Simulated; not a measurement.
**W: density of states with RPBE+D3(BJ)+ATM**

Crystal: W.

```
CELL_PARAMETERS angstrom
3.16469 0.00000 0.00000
0.00000 3.16469 0.00000
0.00000 0.00000 3.16469
ATOMIC_POSITIONS crystal
W 0.00000 0.00000 0.00000
W 0.50000 0.50000 0.50000
```

- Program: an electronic-structure code
- Task: density of states
- Functional: RPBE
- Dispersion: D3(BJ)+ATM
- Potentials or basis: JTH PAW
- Cutoff: 1290 eV
- Density cutoff: 5160 eV
- k mesh: 8 × 8 × 8
- Occupations: cold, width 0.01 eV
- Spin: collinear spin, ferrimagnetic start
- Starting moments: [0.5, -0.25] μB
- Driver: chain
- Conventional: yes

```yaml
Pressure: -36.8 GPa
Band_gap_on_the_k_mesh: none (metal or under the smearing width)
Net_moment: 0.06 μB per cell
Absolute_moment: 0.06 μB per cell
Density_of_states_at_the_Fermi_level: 0.74 states/eV per cell
```

Levels at points of the mesh, in eV from the Fermi level:
Spin up:
```tsv
k point	band 11	band 12	band 13	band 14	band 15	band 16	band 17	band 18
(0.00, 0.00, 0.00)	-5.91	-1.30	-1.30	-1.30	2.20	2.20	5.09	5.09
(0.00, 0.00, -0.50)	-2.89	-2.89	-0.61	-0.61	-0.61	-0.61	1.29	1.29
(0.00, -0.50, -0.50)	-3.64	-3.64	0.57	0.57	2.09	2.09	3.08	3.08
(-0.50, -0.50, -0.50)	-3.05	-3.05	-3.05	-3.05	3.25	3.25	3.25	3.25
```
Spin down:
| k point | band 10 | band 11 | band 12 | band 13 | band 14 | band 15 | band 16 | band 17 | band 18 | band 19 |
| --- | --- | --- | --- | --- | --- | --- | --- | --- | --- | --- |
| (0.00, 0.00, 0.00) | -5.89 | -5.89 | -1.28 | -1.28 | -1.28 | 2.21 | 2.21 | 5.10 | 5.10 | 5.10 |
| (0.00, 0.00, -0.50) | -5.28 | -2.87 | -2.87 | -0.59 | -0.59 | -0.59 | -0.59 | 1.31 | 1.31 | 3.46 |
| (0.00, -0.50, -0.50) | -6.34 | -3.62 | -3.62 | 0.59 | 0.59 | 2.11 | 2.11 | 3.09 | 3.09 | 6.09 |
| (-0.50, -0.50, -0.50) | -3.03 | -3.03 | -3.03 | -3.03 | -3.03 | 3.26 | 3.26 | 3.26 | 3.26 | 6.63 |

States per cell in windows of 1 eV (zero at the Fermi level; states under -8 eV left out):
```tsv
from (eV)	up	down
-8.0	0.12	0.12
-7.0	0.36	0.35
-6.0	0.81	0.80
-5.0	0.79	0.81
-4.0	1.26	1.25
-3.0	1.32	1.30
-2.0	0.92	0.95
-1.0	0.38	0.38
0.0	0.65	0.64
1.0	1.05	1.04
2.0	1.25	1.23
3.0	1.27	1.30
4.0	0.48	0.49
5.0	0.33	0.33
6.0	0.31	0.31
7.0	0.34	0.34
```

It took 25 s on 2 threads of Arm Neoverse N1 (shared host), peak memory 0.64 GiB.

Caveat: the potentials were made for another functional, which shifts forces and pressure; the pressure on the cell as given is tens of GPa; pairwise dispersion overbinds metals, which lowers pressure and volume; the starting moments weren't kept. Spin-orbit coupling is left out, which matters for the levels of W.
